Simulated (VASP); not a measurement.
# WS2 (R3m) in VASP: notebook

One crystal, WS2, is run at these levels: PBEsol+D3(BJ); tasks: relaxation of cell and atoms.

Program: VASP 6.6.1. These are calculated values, not measurements. Logs are shortened: lines on timing, memory, paths and dates and some standing lists are left out, and cuts for length are marked.

## (1) Starting point

Symmetry: R3m, No. 160, trigonal system. Conventional cell: a = 3.158 Å, b = 3.158 Å, c = 18.490 Å, α = 90.00°, β = 90.00°, γ = 120.00°. W (site symmetry 3m) is surrounded by 6 S at 2.39 to 2.42 Å. S (site symmetry 3m) is surrounded by 3 W at 2.39 Å. S (site symmetry 3m) has 3 W at 2.42 Å as nearest neighbours.

Measurements of this composition are mostly on another form, of space group No. 194.

## (2) Relaxation of cell and atoms, PBEsol+D3(BJ)

Contents of INCAR:

```
  ALGO = Normal
  EDIFF = 1E-7
  EDIFFG = -0.002
  ENCUT = 700
  GGA = PS
  IBRION = 2
  ISIF = 3
  ISMEAR = 0
  IVDW = 12
  LASPH = True
  LCHARG = False
  LREAL = False
  LWAVE = False
  NELM = 60
  NSW = 80
  PREC = Accurate
  SIGMA = 0.02
```

Contents of KPOINTS:

```
k-points
0
Gamma
  12 12 12
```

Contents of POSCAR:

```
WS2
1.0
    1.5790000000      0.9116360800      6.1633333300
   -1.5790000000      0.9116360800      6.1633333300
    0.0000000000     -1.8232721500      6.1633333300
W S
1 2
Direct
    0.0000000000      0.0000000000      0.0000000000
    0.2497000000      0.2497000000      0.2497000000
    0.4190000000      0.4190000000      0.4190000000
```

Potentials or basis: VASP PAW PBE potentials, release 64 (W_sv, S).

Started as:

```bash
$ cat potpaw_PBE.64/W_sv/POTCAR potpaw_PBE.64/S/POTCAR > POTCAR
$ mpirun -np 1 vasp_std > vasp.out
```

OUTCAR:

```text
EDIFF = 1E-7
   EDIFFG = -0.002
   ENCUT = 700
   GGA = PS
   IBRION = 2
   ISIF = 3
   ISMEAR = 0
   IVDW = 12
   LASPH = True
   LREAL = False
   NELM = 60
   NSW = 80
   PREC = Accurate
 IVDW          = 12

 ion  position               nearest neighbor table
   1  0.000  0.000  0.000-   2 2.39   2 2.39   2 2.39   3 2.42   3 2.42   3 2.42
   2  0.250  0.250  0.250-   1 2.39   1 2.39   1 2.39
   3  0.419  0.419  0.419-   1 2.42   1 2.42   1 2.42

  LATTYP: Found a trigonal (rhomboedric) cell.
 ALAT       =     6.4273633069
 COS(alpha) =     0.8792940833

  Lattice vectors:

 A1 = (   1.5790000000,   0.9116360800,   6.1633333300)
 A2 = (  -1.5790000000,   0.9116360800,   6.1633333300)
 A3 = (   0.0000000000,  -1.8232721500,   6.1633333300)

Analysis of symmetry for initial positions (statically):
=====================================================================
 Subroutine PRICEL returns:
 Original cell was already a primitive cell.

 Routine SETGRP: Setting up the symmetry group for a
 trigonal (rhombohedral) supercell.

 Subroutine GETGRP returns: Found  6 space group operations
 (whereof  6 operations were pure point group operations)
 out of a pool of 12 trial point group operations.

The static configuration has the point symmetry C_3v.

Analysis of symmetry for dynamics (positions and initial velocities):
=====================================================================
 Subroutine PRICEL returns:
 Original cell was already a primitive cell.

 Routine SETGRP: Setting up the symmetry group for a
 trigonal (rhombohedral) supercell.

 Subroutine GETGRP returns: Found  6 space group operations
 (whereof  6 operations were pure point group operations)
 out of a pool of 12 trial point group operations.

The dynamic configuration has the point symmetry C_3v.

 Subroutine INISYM returns: Found  6 space group operations
 (whereof  6 operations are pure point group operations),
 and found     1 'primitive' translations

----------------------------------------------------------------------------------------

                                     Primitive cell

  volume of cell :      53.2317

  direct lattice vectors                    reciprocal lattice vectors
     1.579000000  0.911636080  6.163333330     0.316656111  0.182821491  0.054083288
    -1.579000000  0.911636080  6.163333330    -0.316656111  0.182821491  0.054083288
     0.000000000 -1.823272150  6.163333330     0.000000000 -0.365642982  0.054083288

  length of vectors
     6.427363307  6.427363307  6.427363306     0.369621147  0.369621147  0.369621147

  position of ions in fractional coordinates (direct lattice)
     0.000000000  0.000000000  0.000000000
     0.249700000  0.249700000  0.249700000
     0.419000000  0.419000000  0.419000000

  ion indices of the primitive-cell ions
   primitive index   ion index
                 1           1
                 2           2
                 3           3

----------------------------------------------------------------------------------------

 KPOINTS: k-points

Automatic generation of k-mesh.
 Grid dimensions read from file:
 generate k-points for:   12   12   12

 Generating k-lattice:

  Cartesian coordinates                     Fractional coordinates (reciprocal lattice)
     0.026388009  0.015235124  0.004506941     0.083333333  0.000000000  0.000000000
    -0.026388009  0.015235124  0.004506941     0.000000000  0.083333333  0.000000000
     0.000000000 -0.030470248  0.004506941     0.000000000  0.000000000  0.083333333

  Length of vectors
     0.030801762  0.030801762  0.030801762

  Shift w.r.t. Gamma in fractional coordinates (k-lattice)
     0.000000000  0.000000000  0.000000000

 Subroutine IBZKPT returns following result:
 ===========================================

 Found    189 irreducible k-points:

 Following reciprocal coordinates:
            Coordinates               Weight
  0.000000  0.000000  0.000000      1.000000
  0.083333  0.000000  0.000000      6.000000
  0.166667 -0.000000 -0.000000      6.000000
  0.250000 -0.000000  0.000000      6.000000
  0.333333 -0.000000  0.000000      6.000000
  0.416667 -0.000000  0.000000      6.000000
[... 16 lines left out ...]
  0.500000  0.166667  0.000000     12.000000
 -0.416667  0.166667 -0.000000     12.000000
 [... further k-points ...]
   k-points           NKPTS =    189   k-points in BZ     NKDIM =    189   number of bands    NBANDS=     17
   number of dos      NEDOS =    301   number of ions     NIONS =      3
   total plane-waves  NPLWV = 175616
   dimension x,y,z NGX =    56 NGY =   56 NGZ =   56
   dimension x,y,z NGXF=   112 NGYF=  112 NGZF=  112
   ions per type =               1   2
   NGX,Y,Z   is equivalent  to a cutoff of  14.48, 14.48, 14.48 a.u.
   NGXF,Y,Z  is equivalent  to a cutoff of  28.97, 28.97, 28.97 a.u.
 SYSTEM =  unknown system
   PREC   = accura    normal or accurate (medium, high low for compatibility)
   ISTART =      0    job   : 0-new  1-cont  2-samecut
   ICHARG =      2    charge: 1-file 2-atom 10-const
   ISPIN  =      1    spin polarized calculation?
   LNONCOLLINEAR =      F non collinear calculations
   LSORBIT =      F    spin-orbit coupling
   LASPH  =      T    aspherical Exc in radial PAW
   ENCUT  =  700.0 eV  51.45 Ry    7.17 a.u.  13.87 13.87 13.87*2*pi/ulx,y,z
   NELM   =     60;   NELMIN=  2; NELMDL= -5     # of ELM steps
   EDIFF  = 0.1E-06   stopping-criterion for ELM
   LREAL  =      F    real-space projection
   EDIFFG = -.2E-02   stopping-criterion for IOM
   NSW    =     80    number of steps for IOM
   IBRION =      2    ionic relax: 0-MD 1-quasi-New 2-CG
   NFREE  =      1    steps in history (QN), initial steepest desc. (CG)
   ISIF   =      3    stress and relaxation
   ISYM   =      2    0-nonsym 1-usesym 2-fastsym
   POTIM  = 0.5000    time-step for ionic-motion
   TEBEG  =    0.0;   TEEND  =   0.0 temperature during run
   PSTRESS=    0.0 pullay stress
   NELECT =      26.0000    total number of electrons
   NUPDOWN=      -1.0000    fix difference up-down
   EMIN   =  10.00;   EMAX   =-10.00  energy-range for DOS
   EFERMI =   0.00;   METHOD = LEGACY
   ISMEAR =     0;   SIGMA  =   0.02  broadening in eV -4-tet -1-fermi 0-gaus
   EFERMI_NEDOS =   21; number of points for ismear=-14 and -15
   IALGO  =     38    algorithm
   IMIX   =      4    mixing-type and parameters
     AMIX     =   0.40;   BMIX     =  1.00
     AMIX_MAG =   1.60;   BMIX_MAG =  1.00
  volume/ion in A,a.u.               =      17.74       119.74
  Fermi-wavevector in a.u.,A,eV,Ry     =   1.289266  2.436359 22.615687  1.662206
  Thomas-Fermi vector in A             =   2.421169
   LORBIT       =      0    0 simple, 1 ext, 2 COOP (PROOUT), +10 PAW based schemes
   GGA     = PS    functional components
   LHFCALC =     F    Hartree Fock is set to
   AEXX    =    0.0000 exact exchange contribution
   IVDW    =    12    specifies the selected vdW correction
   LEPSILON=     F    determine dielectric tensor
   LRPA    =     F    only Hartree local field effects (RPA)
 conjugate gradient relaxation of ions
 non-spin polarized calculation
 Gauss-broadening in eV      SIGMA  =   0.02
  energy-cutoff  :      700.00
  volume of cell :       53.23
 maximum number of plane-waves:      2255
   NGX = 27   NGY = 27   NGZ = 27

--------------------------------------- Ionic step        1  -------------------------------------------

 number of electron      26.0000000 magnetization

 Free energy of the ion-electron system (eV)
  ---------------------------------------------------
  ext. energy  EPLUGINS =         0.00000000
  ---------------------------------------------------
  free energy    TOTEN  =       -25.26448368 eV

  energy without entropy =      -25.26448368  energy(sigma->0) =      -25.26448368

------------------------ aborting loop because EDIFF is reached ----------------------------------------

 Edisp (eV)   -1.15354

 E8    (eV) :    -0.7476

  FORCE on cell =-STRESS in cart. coord.  units (eV):
  Direction    XX          YY          ZZ          XY          YZ          ZX
  --------------------------------------------------------------------------------------
  -------------------------------------------------------------------------------------
  Total      -1.43834    -1.43834    -1.14411    -0.00000    -0.00000     0.00000
  in kB     -43.29132   -43.29132   -34.43558    -0.00000    -0.00000     0.00000
  external pressure =      -40.34 kB  Pullay stress =        0.00 kB
[... 100 lines left out ...]
  FREE ENERGIE OF THE ION-ELECTRON SYSTEM (eV)
  ---------------------------------------------------
  free  energy   TOTEN  =       -26.4398622469 eV

  energy  without entropy=      -26.4398622469  energy(sigma->0) =      -26.43986225

[... ionic steps 4 to 24 ...]

--------------------------------------- Ionic step       25  -------------------------------------------

 number of electron      26.0000000 magnetization

------------------------ aborting loop because EDIFF is reached ----------------------------------------

 Edisp (eV)   -1.25253

 E8    (eV) :    -0.8128
[... 71 lines left out ...]
  energy  without entropy=      -26.4724608356  energy(sigma->0) =      -26.47246084

--------------------------------------- Ionic step       27  -------------------------------------------

 number of electron      26.0000000 magnetization

 Free energy of the ion-electron system (eV)
  ---------------------------------------------------
  ext. energy  EPLUGINS =         0.00000000
  ---------------------------------------------------
  free energy    TOTEN  =       -25.22005689 eV

  energy without entropy =      -25.22005689  energy(sigma->0) =      -25.22005689

 E-fermi :   8.8022     XC(G=0): -11.6070

 val. band max:        8.5904549027   @ k =   0.5000   0.5000   0.5000
 cond. band min:       9.3097499852   @ k =  -0.1667   0.1667   0.0000
 fundamental gap:      0.7192950824
 Fermi energy:         8.8021635541

 k-point     1 :       0.0000    0.0000    0.0000
  band No.  band energies     occupation
      1     -66.1401      2.00000
      2     -30.4463      2.00000
      3     -30.2201      2.00000
      4     -30.2201      2.00000
      5      -7.5618      2.00000
      6      -5.2379      2.00000
[... 9 lines left out ...]
     16      11.0441      0.00000
     17      11.0441      0.00000
[... 443 lines left out ...]
      1     -66.1163      2.00000
      2     -30.5990      2.00000
      3     -30.3822      2.00000
      4     -30.3638      2.00000
      5      -4.8827      2.00000
      6      -4.6249      2.00000
[... 9 lines left out ...]
     16      11.3911      0.00000
     17      12.7873      0.00000

 [... further k-points ...]

------------------------ aborting loop because EDIFF is reached ----------------------------------------

 Edisp (eV)   -1.25240

 E8    (eV) :    -0.8127

  FORCE on cell =-STRESS in cart. coord.  units (eV):
  Direction    XX          YY          ZZ          XY          YZ          ZX
  --------------------------------------------------------------------------------------
  -------------------------------------------------------------------------------------
  Total       0.00333     0.00333    -0.00018    -0.00000    -0.00000     0.00000
  in kB       0.10816     0.10816    -0.00580    -0.00000    -0.00000     0.00000
  external pressure =        0.07 kB  Pullay stress =        0.00 kB
[... 18 lines left out ...]
  FREE ENERGIE OF THE ION-ELECTRON SYSTEM (eV)
  ---------------------------------------------------
  free  energy   TOTEN  =       -26.4724610206 eV

  energy  without entropy=      -26.4724610206  energy(sigma->0) =      -26.47246102

 reached required accuracy - stopping structural energy minimisation
```

Run time: 80 min. Hardware: 1 thread of Intel Xeon 6975P-C (Granite Rapids), shared host; peak memory 0.65 GiB.

Results:

| Quantity | Value |
| --- | --- |
| Free energy | -26.4725 eV |
| Relaxed volume | 16.44 Å³/atom |
| Relaxed cell | a = 6.117 Å, b = 6.117 Å, c = 6.117 Å, α = 29.56°, β = 29.56°, γ = 29.56° |
| Space group after relaxing (to 0.05 Å) | R3m (No. 160) |
| Energy gained by relaxing | 18.1 meV/atom |
| Ionic steps | 27 |
| Pressure after relaxing | 0.0 GPa |
| Band gap on the k mesh | 0.72 eV, indirect (least direct gap 2.03 eV) |
| Dispersion energy per atom | -0.417 eV |

Step by step:
| step | energy change (eV) | largest force (eV/Å) | pressure (GPa) | volume (Å³) |
| --- | --- | --- | --- | --- |
| 1 | 0.0000 | 0.6023 | -4.03 | 53.23 |
| 2 | 0.0431 | 1.6952 | 8.31 | 49.86 |
| 3 | -0.0218 | 0.4426 | 0.11 | 51.95 |
| 4 | -0.0289 | 0.2877 | -0.74 | 51.63 |
| 5 | -0.0289 | 0.2668 | -0.69 | 51.64 |
| 6 | -0.0359 | 0.0814 | -0.08 | 51.01 |
| 7 | -0.0378 | 0.2432 | 0.47 | 50.48 |
| 8 | -0.0431 | 0.2061 | 0.40 | 50.23 |
| 9 | -0.0531 | 0.0965 | 0.31 | 49.48 |
| 10 | -0.0366 | 0.1374 | 0.82 | 47.94 |
| 11 | -0.0541 | 0.0727 | 0.54 | 49.21 |
| 12 | -0.0541 | 0.0615 | 0.55 | 49.13 |
| 13 | -0.0542 | 0.0851 | -0.51 | 49.40 |
| 14 | -0.0544 | 0.0273 | 0.00 | 49.26 |
| 15 | -0.0544 | 0.0279 | 0.01 | 49.27 |
| 16 | -0.0543 | 0.0501 | -0.26 | 49.33 |
| 17 | -0.0544 | 0.0286 | -0.02 | 49.27 |
| 18 | -0.0544 | 0.0148 | 0.00 | 49.28 |
| 19 | -0.0544 | 0.0146 | 0.01 | 49.29 |
| 20 | -0.0544 | 0.0025 | 0.02 | 49.29 |
| 21 | -0.0544 | 0.0025 | 0.02 | 49.29 |
| 22 | -0.0544 | 0.0051 | 0.00 | 49.30 |
| 23 | -0.0544 | 0.0094 | -0.03 | 49.31 |
| 24 | -0.0544 | 0.0082 | -0.02 | 49.31 |
| 25 | -0.0544 | 0.0050 | -0.01 | 49.32 |
| 26 | -0.0544 | 0.0019 | 0.02 | 49.32 |
| 27 | -0.0544 | 0.0010 | 0.01 | 49.32 |

Final structure:
```xyz
3
Lattice="1.5606 0.9010 5.8455 -1.5606 0.9010 5.8455 0.0000 -1.8021 5.8455" Properties=species:S:1:pos:R:3 pbc="T T T"
W     0.0000    0.0000    0.0112
S     0.0000    0.0000    4.2884
S     0.0000    0.0000    7.4271
```

Levels at points of the mesh, in eV from the valence-band top:
| k point | band 11 | band 12 | band 13 | band 14 | band 15 | band 16 |
| --- | --- | --- | --- | --- | --- | --- |
| (0.00, 0.00, 0.00) | -2.46 | -1.66 | -1.26 | 2.03 | 2.03 | 2.45 |
| (0.50, 0.00, 0.00) | -2.76 | -2.02 | -1.86 | 2.28 | 2.40 | 3.54 |
| (0.50, 0.50, 0.00) | -3.62 | -2.27 | -1.80 | 2.21 | 2.59 | 3.08 |
| (0.50, 0.50, 0.50) | -2.39 | -2.39 | 0.00 | 2.12 | 2.12 | 2.27 |

Caveat: the PAW data sets were made with another functional, which shifts forces and pressure a little; spin-orbit coupling is left out, which moves the levels of the heavy elements.

## (3) Relaxation of cell and atoms, PBEsol+D3(BJ)

This run uses another cell than the first one, of 16.44 Å³/atom, 0.927 times its volume.

INCAR is that of step 2.

KPOINTS is that of step 2.

Contents of POSCAR:

```
WS2                                     
1.0
    1.5606450129      0.9010388230      5.8455355308
   -1.5606450129      0.9010388230      5.8455355308
    0.0000000000     -1.8020776367      5.8455355309
  W               S             
     1     2
Direct
     0.0006379165163431    0.0006379165163431    0.0006379165164391
     0.2445405189825512    0.2445405189825512    0.2445405189827015
     0.4235215645010999    0.4235215645010999    0.4235215645008534
```

Potentials or basis: VASP PAW PBE potentials, release 64 (W_sv, S).

Started as:

```bash
$ cat potpaw_PBE.64/W_sv/POTCAR potpaw_PBE.64/S/POTCAR > POTCAR
$ mpirun -np 1 vasp_std > vasp.out
```

Wall time 6 min (1 thread of Intel Xeon 6975P-C (Granite Rapids), shared host); peak memory 0.53 GiB.

The run converged. Its results:

* Free energy: -26.4721 eV
* Pressure after relaxing: 0.0 GPa
* Band gap on the k mesh: 0.72 eV, indirect (least direct gap 2.03 eV)
* Dispersion energy per atom: -0.417 eV

Final structure:
```
W S
1.0
     1.56065    0.90104    5.84554
    -1.56065    0.90104    5.84554
     0.00000   -1.80208    5.84554
W S
1 2
Direct
  0.00064 0.00064 0.00064
  0.24454 0.24454 0.24454
  0.42352 0.42352 0.42352
```

Levels at points of the mesh, in eV from the valence-band top:
| k point | band 10 | band 11 | band 12 | band 13 | band 14 | band 15 | band 16 | band 17 |
| --- | --- | --- | --- | --- | --- | --- | --- | --- |
| (0.00, 0.00, 0.00) | -2.46 | -2.46 | -1.66 | -1.26 | 2.03 | 2.03 | 2.45 | 2.45 |
| (0.50, 0.00, 0.00) | -4.44 | -2.76 | -2.02 | -1.86 | 2.28 | 2.40 | 3.54 | 3.57 |
| (0.50, 0.50, 0.00) | -4.27 | -3.62 | -2.27 | -1.80 | 2.21 | 2.59 | 3.08 | 4.43 |
| (0.50, 0.50, 0.50) | -3.74 | -2.39 | -2.39 | 0.00 | 2.12 | 2.12 | 2.27 | 2.27 |

Caveat: the relaxation stopped at its first step, so nothing moved; the PAW data sets were made with another functional, which shifts forces and pressure a little; spin-orbit coupling is left out, which moves the levels of the heavy elements.
